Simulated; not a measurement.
## ZrIr in the CsCl-type structure

Method: PBEsol, scalar-relativistic; no spin polarisation; PAW, 420 eV, Γ-centred 10×10×10 mesh, 0.05 eV Gaussian smearing. The datasets are the program's generated set soft_2.

```
CELL_PARAMETERS angstrom
3.26751 0.00000 0.00000
0.00000 3.26751 0.00000
0.00000 0.00000 3.26751
ATOMIC_POSITIONS crystal
Zr 0.00000 0.00000 0.00000
Ir 0.50000 0.50000 0.50000
```

The start was a prototype's sites filled with these elements; the Crystallography Open Database holds the compound in this structure.

The cell is relaxed to zero pressure at this level.

```json
{
 "Space group": "Pm-3m (No. 221)",
 "Volume": "17.44 Å³/atom",
 "Band gap": "zero (metallic)",
 "Bulk modulus (Birch–Murnaghan)": "208 GPa",
 "Pressure derivative B0′": "3.5"
}
```

Task: Fill in the density of states at the Fermi level (PBEsol).

Result: 0.94 states/(eV·atom).

Task: Fill in the formation energy from the elements (0 K, uncorrected) (PBEsol).

Result: -0.76 eV/atom.

With 29 valence electrons in the calculation's cell and no magnetic order, the bands, two electrons each, can't all be full or empty: band theory demands a metal. (Only strong correlation, outside this picture, could make a Mott insulator of it.)

**What was measured.** A cell as deposited of cubic ZrIr (space group Pm-3m), temperature not stated, from the Crystallography Open Database (1980), has a = 3.318 Å and 18.26 Å³/atom.

**Against experiment.** PBEsol gives 3.268 Å and 17.44 Å³/atom, −4.5 % in volume (−1.5 % in length) from the database's cell. That is a large miss for PBEsol, or the entry is off. Spin–orbit coupling, left out, also moves the volume of such heavy elements' compounds.

No spin–orbit coupling, a notable omission for heavy elements.

Time and hardware: 5 of the runs behind this (PBEsol single point; inputs of 2 atoms) needed 1 to 3.8 s of wall time each (median 1.1 s), on 4 threads (processor not recorded). The program was a development build.
